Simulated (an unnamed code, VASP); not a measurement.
## One calculation of Li, two programs

```
Li
1.0
     3.11100    0.00000    0.00000
    -1.55550    2.69421    0.00000
     0.00000    0.00000    5.09300
Li
2
Direct
  0.33333 0.66667 0.25000
  0.66667 0.33333 0.75000
```

Alike in both runs: task electric field gradients; functional PBEsol; k mesh 15 × 15 × 8; occupations fermi-dirac, width 0.03 eV; no spin polarisation.

|  | VASP | unnamed code |
| --- | --- | --- |
| version | VASP 6.6.1 | unnamed code |
| potentials or method | VASP PAW PBE potentials, release 64 (Li_sv) | PAW with the unnamed code's default frozen-core files, scalar-relativistic |
| plane-wave cutoff (eV) | 520 | 420 |
| valence electrons in the cell | 6 | 6 |

|  | VASP | unnamed code | unnamed code less VASP |
| --- | --- | --- | --- |
| Vzz of the field gradient on the site that differs most (V/Å²) | 0.0 | 0.0 | -0.01 |

The functional is the same, so the differences come from potentials, cutoffs and numerics.

Run times:

- unnamed code: 64 s of wall time on 1 thread of an Intel Xeon Platinum 8488C (Sapphire Rapids), started by `dft run input.yaml --threads 1 --pin off --max-ram 3072MiB --backend cpu --events-out ev --progress --plain --runs-dir out`.

Each run was timed once on a host shared with other jobs, which can slow it. A run may also have computed things that aren't shown. The unnamed code was a development build.
